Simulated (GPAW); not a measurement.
Crystal: ScF3.

```
Sc F
1.0
     4.01245    0.00000    0.00000
     0.00000    4.01245    0.00000
     0.00000    0.00000    4.01245
Sc F
1 3
Direct
  0.00000 0.00000 0.00000
  0.00000 0.00000 0.50000
  0.00000 0.50000 0.00000
  0.50000 0.00000 0.00000
```

```yaml
Program: GPAW 26.7.0
Task: relaxation of cell and atoms
Functional: revPBE
Dispersion: D4
Potentials_or_basis: the program's PAW data sets (release 1.2.1) made for this functional
Cutoff: 800 eV
Basis: pw
k_mesh: 7 × 7 × 7
Occupations: fermi-dirac, width 0.05 eV
Spin: no spin polarisation
```

At the start: pressure 2.5 GPa; volume 16.15 Å³/atom.

Problem. Where does the relaxation end?

Solution. Over 6 steps the energy falls by 6.7 meV/atom and the volume is 16.54 Å³/atom (+2.4 %); space group Pm-3m (No. 221, to 0.05 Å).

Step by step:
```tsv
step	energy change (eV)	largest force (eV/Å)	pressure (GPa)	volume (Å³)
1	0.0000	0.0000	2.53	64.60
2	-0.0030	0.0000	2.33	64.72
3	-0.0084	0.0000	1.95	64.96
4	-0.0151	0.0000	1.43	65.30
5	-0.0216	0.0000	0.81	65.71
6	-0.0269	0.0000	0.15	66.16
```

Final structure:
```
CELL_PARAMETERS angstrom
4.04447 0.00000 0.00000
0.00000 4.04447 0.00000
0.00000 0.00000 4.04447
ATOMIC_POSITIONS crystal
Sc 0.00000 0.00000 0.00000
F 0.00000 0.00000 0.50000
F 0.00000 0.50000 0.00000
F 0.50000 0.00000 0.00000
```

Caveat: the real-space grid changes only in steps as the cell moves.

Run time: the revPBE+D4 cell relaxation behind this (4 atoms in its input) needed 2.5 min on one thread of Arm Neoverse V2. The host was shared, so the time is rough.
